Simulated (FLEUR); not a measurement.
# CsH under changes of volume

One of the cells (27.837 Å³/atom); the others are scaled copies at fixed shape and fractional positions:

```
Cs H
1.0
     3.81841    0.00000    0.00000
     0.00000    3.81841    0.00000
     0.00000    0.00000    3.81841
Cs H
1 1
Cartesian
  0.0000 0.0000 0.0000
  1.9092 1.9092 1.9092
```

The cell comes from a database or a generator and needn't be the stable form of this composition.

| Item | Value |
| --- | --- |
| Program | FLEUR MaX-R8.1 (later development tree) |
| Functional | LDA (Moruzzi-Janak-Williams) |
| Potentials or basis | all-electron |
| Basis | FLAPW |
| Kmax | 3.5 1/bohr |
| k mesh | 7 × 7 × 7 |
| Occupations | fermi-dirac, width 0.02 eV |
| Spin | no spin polarisation |

```csv
volume (Å³/atom),energy over the lowest point (meV/atom),gap on the mesh (eV)
26.166,0.00,2.93
26.723,?,?
27.837,17.01,2.75
28.950,31.59,2.64
29.507,39.66,2.59
```

Q: What does the run at 26.723 Å³/atom give?

A: Energy over the lowest point 4.88 meV/atom; gap on the mesh 2.87 eV.

Worked out: A Birch-Murnaghan fit of order 2 (a polynomial in V^(-2/3)) to the other rows has no minimum within the range. It gives 4.91 meV/atom at 26.723 Å³/atom, against the run's 4.88. A straight line through the other rows of the gap, of slope -2.84 eV per unit of ln V, gives 2.87 eV, against the run's 2.87.

Energies are extrapolated to zero smearing.

Caveats: spin-orbit coupling is left out, which moves the levels of the heavy elements; an odd mesh through Γ misses points on the zone boundary, where band edges often lie.

Timing: 5 timed runs behind this (inputs of 2 atoms) took 24 to 30 s of wall time each (median 28 s), on one thread of Arm Neoverse N1. Launch command: `inpgen -f crystal.txt -profile veryFastHighL; fleur_MPI`. The hosts were shared with other jobs, which can slow a run.
